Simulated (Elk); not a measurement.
**Where the states of CeO lie**

```cif
data_structure
_symmetry_space_group_name_H-M 'Fm-3m'
_symmetry_Int_Tables_number 225
_cell_length_a 4.9663
_cell_length_b 4.9663
_cell_length_c 4.9663
_cell_angle_alpha 90.000
_cell_angle_beta 90.000
_cell_angle_gamma 90.000
_cell_volume 122.49
loop_
_atom_site_label
_atom_site_type_symbol
_atom_site_symmetry_multiplicity
_atom_site_Wyckoff_symbol
_atom_site_fract_x
_atom_site_fract_y
_atom_site_fract_z
_atom_site_occupancy
Ce1 Ce 4 a 0.00000 0.00000 0.00000 1
O1 O 4 b 0.50000 0.00000 0.00000 1
```

The runs use the primitive cell with vectors (0.000, 2.483, 2.483), (2.483, 0.000, 2.483), (2.483, 2.483, 0.000) Å, to which the k mesh refers.

It takes space group Fm-3m (No. 225, cubic). The conventional cell has a = 4.966 Å, b = 4.966 Å, c = 4.966 Å, α = 90.00°, β = 90.00°, γ = 90.00°. Ce (site symmetry m-3m) is surrounded by 6 O at 2.48 Å. O (site symmetry m-3m) is surrounded by 6 Ce at 2.48 Å.

Structure from Materials Project entry mp-10688 (possibly hypothetical), not relaxed further.

Where the f shell is localised, expect the real compound to differ from this run without U.

No spin–orbit coupling, which matters for the heavy atoms here.

Theory: DFT, PBE, all-electron APW+lo, Dirac cores, scalar-relativistic bands (Elk 11.2.3 with local patches).

Sampling and basis: a Γ-centred 10×10×10 k mesh, Fermi–Dirac smearing of 0.0272 eV, R·Kmax = 8 on the mean sphere radius, lmax = 10, no spin polarisation; no run of a second program bears this one out, and levels, gaps and moments can depend on Elk's basis and start.

States per eV and cell, averaged over 0.4 eV, from -5.9 to 3.9 eV, with energies (bin centres) from the Fermi level; empty bins are left out. The partial columns, the largest 4 alone, are parts inside the muffin-tin spheres by angular momentum, or the part between the spheres (interstitial), summed over atoms of an element.

```
E (eV)  total   Ce f   O p  interstitial  Ce d
  -5.8   3.24   0.06  1.90          0.90  0.27
  -5.4   2.64   0.07  1.59          0.67  0.19
  -5.0   2.96   0.11  1.83          0.69  0.15
  -4.7   2.67   0.10  1.68          0.58  0.10
  -4.3   1.17   0.03  0.75          0.24  0.03
  -3.9   0.20   0.00  0.13          0.04  0.00
  -2.3   0.04   0.00  0.00          0.02  0.02
  -2.0   0.21   0.02  0.00          0.11  0.08
  -1.6   0.39   0.06  0.01          0.19  0.14
  -1.2   0.65   0.16  0.01          0.27  0.19
  -0.8   1.30   0.55  0.02          0.43  0.28
  -0.4   1.79   1.01  0.03          0.46  0.27
   0.0   3.97   3.35  0.02          0.41  0.16
   0.4  13.32  12.36  0.05          0.67  0.20
   0.7  12.84  12.14  0.12          0.38  0.16
   1.1   2.96   2.60  0.12          0.12  0.12
   1.5   1.84   1.05  0.18          0.28  0.32
   1.9   1.99   0.71  0.28          0.47  0.50
   2.3   0.80   0.18  0.10          0.24  0.24
   2.7   0.81   0.12  0.07          0.28  0.29
   3.1   1.60   0.19  0.16          0.56  0.62
   3.4   1.91   0.16  0.19          0.67  0.77
   3.8   1.63   0.10  0.13          0.57  0.71
```

Problem. Which of the resolved shells contributes most within 0.3 eV of the Fermi level?

Solution. Ce f, with 88 % of all states there; Ce d follows with 3 %.

Problem. Where is the centre of the filled Ce f states between -15 eV and the top of the filled states?

Solution. -1.13 eV from the Fermi level.

Run time: the Elk run behind this (2 atoms in its input) needed 66 s of wall time on one thread (processor not recorded).
